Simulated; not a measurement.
From input file to script: MgSc₂S₄, space group Fd-3m.

```yaml
crystal:
  lattice:
    - [0.0, 5.3135, 5.3135]
    - [5.3135, 0.0, 5.3135]
    - [5.3135, 5.3135, 0.0]
  atoms:
    - { symbol: Mg, position: [0.0, 0.0, 0.0] }
    - { symbol: Mg, position: [0.25, 0.25, 0.25] }
    - { symbol: Sc, position: [0.625, 0.625, 0.625] }
    - { symbol: Sc, position: [0.125, 0.625, 0.625] }
    - { symbol: Sc, position: [0.625, 0.625, 0.125] }
    - { symbol: Sc, position: [0.625, 0.125, 0.625] }
    - { symbol: S, position: [0.383, 0.383, 0.383] }
    - { symbol: S, position: [0.399, 0.867, 0.867] }
    - { symbol: S, position: [0.383, 0.383, 0.851] }
    - { symbol: S, position: [0.867, 0.399, 0.867] }
    - { symbol: S, position: [0.851, 0.383, 0.383] }
    - { symbol: S, position: [0.867, 0.867, 0.867] }
    - { symbol: S, position: [0.383, 0.851, 0.383] }
    - { symbol: S, position: [0.867, 0.867, 0.399] }
accuracy: high
kpoints:
  mp_grid: { grid: [2, 2, 2] }
hamiltonian:
  xc: r2scan
scf:
  occupations: { method: fixed }
  eigensolver: { kind: davidson, full_accuracy: true }
output:
  write_density: true
  write_potential: true
  volumetric_format: npy
  elf: true
  xc_energy_on_converged_density: [rpbe, revpbe, blyp]
```

Launched from the shell:
```console
$ dft run input.yaml --threads 1 --pin off --max-ram 3072MiB --backend cpu --events-out ev --progress --plain --runs-dir out
Engine: dft, x86_64-unknown-linux-gnu
Pseudopotentials: kind: paw
Pseudopotential: Mg, paw, valence charge 10, recommended cutoff 500 eV (meta_gga), Mg.paw
Pseudopotential: Sc, paw, valence charge 11, recommended cutoff 500 eV (meta_gga), Sc.paw
Pseudopotential: S, paw, valence charge 6, recommended cutoff 500 eV (meta_gga), S.paw
Functional definition: r2SCAN
  parameter k0 = 0.174
  parameter k1 = 0.065
  parameter a1 = 4.9479
  exchange = r2scan_x(k0 = k0, k1 = k1, a1 = a1)
  correlation = r2scan_c
davidson cushion auto → on  (no smearing: the cushion is to keep the highest requested band from converging to the state above it; pin scf.eigensolver.cushion to override)
Crystal: 14 atoms, lattice volume = 300.035 Å³
Basis set: ecut = 500 eV, 7631 PW (Γ), exchange–correlation on 256×256×256 points (64 copies of the dense FFT grid, shifted against one another)
Bands: 70, of which v1, the nominal top of the filled ones, is band 56 counted from 1 (55 counted from 0)
Symmetry: 48 space group operations
Space group: Fd-3m (ITA 227), of the structure as read, at distance tolerance 6.7e-5 Å
k-points: 3 of 8
Non-local potential: Mg, projectors of the file, l = 0: 3, l = 1: 2, l = 2: 1
Non-local potential: Sc, projectors of the file, l = 0: 3, l = 1: 2, l = 2: 3, l = 3: 1
Non-local potential: S, projectors of the file, l = 0: 2, l = 1: 2, l = 2: 2
PAW form: soft (Blöchl's): semilocal exchange-correlation on the pseudo side does not see the compensation charge
PAW frozen core: Mg, regenerated for the run's functional (the file was generated under x = pbe(κ = 0.804, μ = 0.2195149727645171), c = pbe(β = 0.06672455060314922))
PAW frozen core: Sc, regenerated for the run's functional (the file was generated under x = pbe(κ = 0.804, μ = 0.2195149727645171), c = pbe(β = 0.06672455060314922))
PAW frozen core: S, regenerated for the run's functional (the file was generated under x = pbe(κ = 0.804, μ = 0.2195149727645171), c = pbe(β = 0.06672455060314922))
PAW one-centre angular grid: Mg, 302 points (default); XC on 224 Gauss nodes
PAW one-centre angular grid: Sc, 590 points (default); XC on 160 Gauss nodes
PAW one-centre angular grid: S, 302 points (default); XC on 160 Gauss nodes
Initial density: superposition of atomic densities (neutral atoms: chi_scale 0, normalization atom), corrected by the library's trained network
Initial wavefunctions: pseudopotential atomic-orbital guess
Functional: x = r2scan, c = r2scan; τ floored in thin density (d = 2e-4 eV/Å³)
Listed functional: x = rpbe, c = pbe(β = 0.06672455060314922)
Listed functional: x = revpbe(κ = 1.245, μ = 0.2195149727645171), c = pbe(β = 0.06672455060314922)
Listed functional: x = b88, c = lyp
SCF iter   1: F=—  HF=-19690.315778 eV  |F-HF|=—  |Δ(HF+E_count)|=         —  Δρ=9.01e-3  dr2=3.25e-1  dr2_τ=8.58e-2  ethr=3.67e-12 (applied; sched 1.00e-12)  ⟨swp⟩=20.7  Hψ=3947  notcnv=4  reapply=9
preconditioner: auto → Resta (q_TF=auto, 2.315 Å⁻¹)  ε∞=5.2  [insulator: Δε(μ)=2.105 eV  Ē_g=8.348 eV  n_scr=58 (ndim 8)  ℏωp=17.1 eV  f_vac=0.022  ε∞_Penn≈5.2]
SCF iter   2: F=—  HF=-19690.472501 eV  |F-HF|=—  |Δ(HF+E_count)|=   1.57e-1  Δρ=3.30e-3  dr2=2.72e-2  dr2_τ=3.07e-3  ethr=3.07e-12 (applied; sched 1.00e-12)  ⟨swp⟩=17.7  Hψ=2576  notcnv=0  reapply=3
SCF iter   3: F=—  HF=-19690.472360 eV  |F-HF|=—  |Δ(HF+E_count)|=   1.42e-4  Δρ=1.32e-3  dr2=3.39e-3  dr2_τ=2.35e-4  ethr=3.22e-12 (applied; sched 1.00e-12)  ⟨swp⟩=15.0  Hψ=2226  notcnv=0  reapply=3
SCF iter   4: F=—  HF=-19690.473165 eV  |F-HF|=—  |Δ(HF+E_count)|=   8.06e-4  Δρ=1.69e-4  dr2=1.47e-4  dr2_τ=1.86e-6  ethr=4.44e-12 (applied; sched 1.00e-12)  ⟨swp⟩=11.0  Hψ=1953  notcnv=0  reapply=3
SCF iter   5: F=—  HF=-19690.473175 eV  |F-HF|=—  |Δ(HF+E_count)|=   9.27e-6  Δρ=7.27e-5  dr2=2.43e-5  dr2_τ=4.82e-7  ethr=3.99e-12 (applied; sched 1.00e-12)  ⟨swp⟩=10.7  Hψ=1823  notcnv=0  reapply=3
SCF iter   6: F=—  HF=-19690.473174 eV  |F-HF|=—  |Δ(HF+E_count)|=   9.89e-7  Δρ=1.38e-5  dr2=5.73e-7  dr2_τ=4.80e-8  ethr=4.31e-12 (applied; sched 1.00e-12)  ⟨swp⟩=9.0  Hψ=1265  notcnv=0
SCF iter   7: F=-19690.473174 eV  HF=-19690.473174 eV  |F-HF|=8.92e-9  |Δ(HF+E_count)|=   7.21e-8  Δρ=3.20e-6  dr2=4.55e-8  dr2_τ=6.63e-10  ethr=1.79e-12 (applied; sched 1.00e-12)  ⟨swp⟩=6.0  Hψ=915  notcnv=0
SCF 1 converged in 7 iterations: F = -19690.473174 eV  dr2 = 4.55e-8
  greatest PAW one-centre occupation: 1.000 electrons in one spin orbital (limit 2), on the Mg atom at site 0 (counted from 0), in its partial waves of l = 0
SCF converged after 7 iterations
Free energy (F): -19690.473174 eV
Harris-Foulkes:  -19690.473174 eV  (|F-HF|=8.92e-9)
Internal energy: -19690.473174 eV  (E = F + TS)
E sigma→0 (E₀):  -19690.473174 eV
Fermi energy:    5.618273 eV
--- Per-component energies (eV) ---
  E_band       = -1571.055977
  E_kinetic    = 2061.582545
  E_local      = -8382.031332  (includes V_loc(G=0)·N_el)
  E_nonlocal   = 729.851909
  E_hartree    = 2983.441726
  E_xc         = -1202.708247
  E_vxc        = -1419.073794  (∫ρ·V_xc dr)
  E_paw        = -9320.554690  (= ΣΔE_a)
  E_vpaw       = -606.363822  (= ΣTr[D̂ρ^β])
  E_aug_tail   = 0.000024  (compensation charges beyond the density's cutoff)
  E_vtau       = 78.089274  (kinetic-family band-sum trace: ∫τ·v_τ [+ j·A + Jᵃ·Aᵃ] dr)
  E_ewald      = -6558.170590
  E_core_change = -1.884518  (= ΣΔE_core)
  E_smearing   = -0.000000  (= −TS)
  E_closure    = 0.000000  (closes the sum)
  Σ components = -19690.473174   (vs F -19690.473174, Δ=0.00e0)
--- E_xc of listed functionals on the converged density (eV per cell; not total energies) ---
  on the closing iteration's output density plus the core of the run's pseudopotentials (for a meta-GGA, its output tau too, plus the cores' where a run under it adds that), as the run's own E_xc is; on PAW an entry holds the one-centre parts besides; self-consistent for r2scan alone
  E_xc = -10793.016691  rpbe
  E_xc = -10778.710298  revpbe
  E_xc = -10810.072058  blyp
--- Band table (eV) ---
  k-point 0: bands = ["-71.9207", "-71.9207", "-45.2723", "-45.2649", "-45.2649", "-45.2649", "-37.0221", "-37.0221", "-37.0221", "-37.0220", "-37.0220", "-37.0220", "-22.9962", "-22.9273", "-22.9273", "-22.9273", "-22.8878", "-22.8878", "-22.8657", "-22.8657", "-22.8657", "-22.8565", "-22.8565", "-22.8565", "-7.1690", "-6.1026", "-6.0140", "-6.0140", "-6.0140", "-5.9416", "-5.9416", "-5.9416", "0.8937", "1.6839", "1.7087", "1.7087", "1.7087", "2.6125", "2.6125", "3.7720", "3.7720", "3.9812", "3.9812", "3.9812", "3.9895", "3.9895", "3.9895", "4.1743", "4.1743", "4.1743", "4.7045", "4.7045", "4.7045", "5.6183", "5.6183", "5.6183", "7.6003", "7.6935", "7.6935", "8.6892", "8.6892", "8.6892", "9.6243", "9.6243", "9.6243", "9.6989", "9.6989", "9.6989", "10.6544", "10.6544"]
  k-point 1: bands = ["-71.9207", "-71.9207", "-45.2705", "-45.2668", "-45.2649", "-45.2649", "-37.0221", "-37.0221", "-37.0221", "-37.0220", "-37.0220", "-37.0220", "-22.9743", "-22.9209", "-22.9168", "-22.9168", "-22.8948", "-22.8799", "-22.8799", "-22.8786", "-22.8786", "-22.8622", "-22.8622", "-22.8565", "-6.7980", "-6.5077", "-6.0757", "-6.0375", "-6.0375", "-5.9719", "-5.9237", "-5.9237", "1.6096", "1.8617", "2.2883", "2.2883", "2.6104", "2.6104", "2.6411", "3.2444", "3.2444", "3.3633", "3.5240", "3.5703", "3.7933", "3.7933", "3.9000", "3.9000", "3.9526", "4.1095", "4.1095", "4.7103", "4.7103", "5.0201", "5.3301", "5.3301", "8.3397", "8.3397", "8.4109", "8.7229", "9.0591", "9.0591", "9.0905", "9.0905", "9.1733", "9.6055", "9.6511", "9.6511", "10.5378", "10.5378"]
  k-point 2: bands = ["-71.9207", "-71.9207", "-45.2686", "-45.2686", "-45.2649", "-45.2649", "-37.0221", "-37.0221", "-37.0220", "-37.0220", "-37.0220", "-37.0220", "-22.9502", "-22.9502", "-22.9022", "-22.9022", "-22.8887", "-22.8887", "-22.8875", "-22.8875", "-22.8722", "-22.8722", "-22.8601", "-22.8601", "-6.5791", "-6.5791", "-6.1154", "-6.1154", "-6.0735", "-6.0735", "-5.8939", "-5.8939", "1.9811", "1.9811", "2.4165", "2.4165", "2.6442", "2.6442", "3.2685", "3.2685", "3.2750", "3.2750", "3.3983", "3.3983", "3.4535", "3.4535", "3.7913", "3.7913", "4.1290", "4.1290", "4.2426", "4.2426", "4.6935", "4.6935", "5.0643", "5.0643", "8.1738", "8.1738", "9.0387", "9.0387", "9.2302", "9.2302", "9.2350", "9.2350", "9.4638", "9.4638", "9.6397", "9.6397", "9.7742", "9.7742"]
```

`scf.py`
```python
"""Ground state of MgSc2S4 at the given structure."""

from pathlib import Path

import dft as az
import numpy as np


def main() -> None:
    xtal = (
        az.Lattice.of((0.0, 5.3135, 5.3135), (5.3135, 0.0, 5.3135), (5.3135, 5.3135, 0.0))
        .atom("Mg", (0.0, 0.0, 0.0))
        .atom("Mg", (0.25, 0.25, 0.25))
        .atom("Sc", (0.625, 0.625, 0.625))
        .atom("Sc", (0.125, 0.625, 0.625))
        .atom("Sc", (0.625, 0.625, 0.125))
        .atom("Sc", (0.625, 0.125, 0.625))
        .atom("S", (0.383, 0.383, 0.383))
        .atom("S", (0.399, 0.867, 0.867))
        .atom("S", (0.383, 0.383, 0.851))
        .atom("S", (0.867, 0.399, 0.867))
        .atom("S", (0.851, 0.383, 0.383))
        .atom("S", (0.867, 0.867, 0.867))
        .atom("S", (0.383, 0.851, 0.383))
        .atom("S", (0.867, 0.867, 0.399))
    )

    # settings of the run
    model = xtal.calculation()
    model = model.functional(az.Functional.R2SCAN).accuracy("high")
    model = model.kpoints(mesh=(2, 2, 2))
    model = model.occupations("Fixed")
    model = model.eigensolver("davidson", full_accuracy=True).density()
    model = model.potential()
    model = model.electron_localization_function().output_files(volumetric_format="npy")
    model = model.xc_energy_on_converged_density(["rpbe", "revpbe", "blyp"])
    res = model.run(threads=1)
    rep = res.report

    for key in ("converged", "n_iterations", "n_electrons", "n_kpoints", "n_pw", "n_symmetry_ops", "free_energy_ev", "fermi_energy_ev"):
        print(f"{key:18s} {rep[key]}")

    rho = res.density()
    total = sum(ch.density_e_per_ang3 for ch in rho.channels[:2]) if len(rho.channels) < 3 else rho.channels[0].density_e_per_ang3
    print("grid", rho.dims, "electrons", round(float(total.mean() * rho.cell_volume_ang3), 4))
    print(f"density range {total.min():.4f} to {total.max():.4f} e/A^3")
    print(np.array2string(total[:: max(rho.dims[0] // 8, 1), :: max(rho.dims[1] // 8, 1), 0], precision=3, suppress_small=True))

    folder = Path(res.write_results("fields"))
    for name in sorted(p.name for p in folder.glob("*.npy")):
        field = np.load(folder / name)
        print(f"{name:16s} {str(field.shape):16s} min {field.min():10.4f}  mean {field.mean():10.4f}  max {field.max():10.4f}")

    for entry in rep.get("xc_energy_on_converged_density", []):
        print(entry["functional"], {k: round(v, 3) for k, v in entry.items() if isinstance(v, float)})

    used = rep["setup"]
    print("cutoffs (eV):", used["ecut_ev"], used["ecutrho_ev"], " FFT grid:", used["fft_dense"])
    print("cell volume {:.3f} A^3, {} symmetry operations".format(used["cell_volume_ang3"], used["n_sym_ops"]))


if __name__ == "__main__":
    main()
```

`python scf.py` gives:
```text
DeckWarning: basis.ecutwfc = 500 eV, auto-derived from the records' recommended cutoffs: set by Mg (their level for a meta-GGA)
converged          True
n_iterations       7
n_electrons        112.0
n_kpoints          3
n_pw               7631
n_symmetry_ops     48
free_energy_ev     -19690.47317362944
fermi_energy_ev    5.61827276444942
grid (64, 64, 64) electrons 112.0
density range 0.0070 to 31.5076 e/A^3
[[31.508  0.135  0.136  0.067  0.029  0.067  0.136  0.135]
 [ 0.135  0.028  0.021  0.058  0.058  0.021  0.028  0.135]
 [ 0.136  0.021  0.136  0.477  0.136  0.021  0.136  0.477]
 [ 0.067  0.058  0.477  0.477  0.058  0.067  0.598  0.598]
 [ 0.029  0.058  0.136  0.058  0.029  0.12   0.38   0.12 ]
 [ 0.067  0.021  0.021  0.067  0.12   0.436  0.436  0.12 ]
 [ 0.136  0.028  0.136  0.598  0.38   0.436  0.38   0.598]
 [ 0.135  0.135  0.477  0.598  0.12   0.12   0.598  0.477]]
elf.npy          (64, 64, 64)     min     0.0023  mean     0.3646  max     0.9109
rho.npy          (64, 64, 64)     min     0.0070  mean     0.3733  max    31.5076
v_es.npy         (64, 64, 64)     min   -94.8015  mean     3.2542  max    11.2686
v_tot.npy        (64, 64, 64)     min  -109.3469  mean    -6.4761  max     7.6092
rpbe {'e_xc_with_core_ev': -10793.017}
revpbe {'e_xc_with_core_ev': -10778.71}
blyp {'e_xc_with_core_ev': -10810.072}
cutoffs (eV): 500.0 2000.0  FFT grid: [64, 64, 64]
cell volume 300.035 A^3, 48 symmetry operations
```
(Warnings from the package without file and line.)

Reading the output:
- These settings explore the input space; cutoff and mesh may be short of convergence.
- Spin is left out of this run.
- With fixed filling the reported Fermi level is the top filled level among the k-points of the SCF.
- Energy and stress may still move on a finer k-point mesh.
- The zero of the levels is a convention of the potentials, so an absolute Fermi energy is no work function.
- The fields are valence quantities on the plane-wave grid; their values near the nuclei depend on the potentials.
- The structure is a deposited one; some such entries were measured under pressure or heat, so a shift against it needn't be the functional's error alone.

(Lines on the test bed's own set-up are left out of the output.)

Run times: 3 timed runs behind this (inputs of 14 atoms) took 9.4 to 10 s of wall time each, on one thread (processor not recorded). The program was a development build.
